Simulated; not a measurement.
Runs of the program on KZnF3. The structure is cubic, space group Pm-3m (No. 221). Conventional cell: a = 4.050 Å, b = 4.050 Å, c = 4.050 Å, α = 90.00°, β = 90.00°, γ = 90.00°. Around Zn (site symmetry m-3m) lie 6 F at 2.02 Å. K (site symmetry m-3m) is surrounded by 12 F at 2.86 Å. Around F (site symmetry 4/mmm) lie 2 Zn at 2.02 Å.

```tsv
task	level	cutoff (eV)	basis error allowed	gap on the mesh (eV)	pressure (GPa)
band structure	PBE	384	0.002 eV/atom	3.99	4.5
band structure	LDA	384	0.002 eV/atom	3.75	-4.8
band structure	r2SCAN	384	0.002 eV/atom	4.78	(c)
band structure	PBEsol	384	0.002 eV/atom	(a)	(b)
```

Alike in all rows: potentials or basis all-electron LAPW, scalar-relativistic; no spin polarisation; cell as given; k mesh 7 × 7 × 7; smearing fermi-dirac 0.05 eV.

Question: Fill in the values left out.

Answer: (a) 3.84; (b) 0.1; (c) -0.3.

Caveats: the mesh misses the band edges, which the band path finds closer together.

Not every run made on this cell is shown here.

Time and hardware: 4 timed runs behind this (inputs of 5 atoms) needed 5.5 to 6.6 s of wall time each, on 4 threads of Intel Xeon 6975P-C (Granite Rapids). The hosts were shared with other jobs. The program was a development build.
